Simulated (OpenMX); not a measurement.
SiF4: equation of state with LDA

Crystal: SiF4.

```
Si F
1.0
    -2.67526    2.67036    2.71876
     2.70237   -2.65545    2.73097
     2.67801    2.65820   -2.70385
Si F
1 4
Cartesian
  2.5893 2.6375 -2.5794
  0.9250 0.8395 0.9362
  3.6254 1.7299 1.7841
  1.5824 1.8204 3.5850
  2.0685 -1.6784 1.7929
```

```
Program             : OpenMX 3.8.5
Task                : equation of state
Functional          : LDA
Potentials or basis : OpenMX 2013 LDA set, Si7.0-s2p2d1, F6.0-s2p2d1, fixed grid of 45 × 45 × 45 points
k mesh              : 7 × 7 × 7
Occupations         : fermi-dirac, width 0.05 eV
Spin                : no spin polarisation
```

```yaml
Equilibrium_volume: 15.53 Å³/atom
Bulk_modulus_at_fixed_shape_and_positions: 93 GPa
Pressure_derivative_of_the_bulk_modulus: 4.0
```

Energy against volume, from the lowest point:
| volume (Å³/atom) | energy (meV/atom) |
| --- | --- |
| 14.686 | 14.36 |
| 14.999 | 5.38 |
| 15.311 | 0.74 |
| 15.624 | 0.00 |
| 15.936 | 2.79 |
| 16.249 | 8.77 |
| 16.561 | 17.63 |

Caveat: volumes in these bases differ from converged ones by about 1 %, for some elements by several; the cell was scaled at fixed shape and fractional positions, which overstates the stiffness of a crystal with free parameters, most of all of layers and chains; the basis of atomic orbitals isn't converged, which shifts pressures, moduli and gaps.
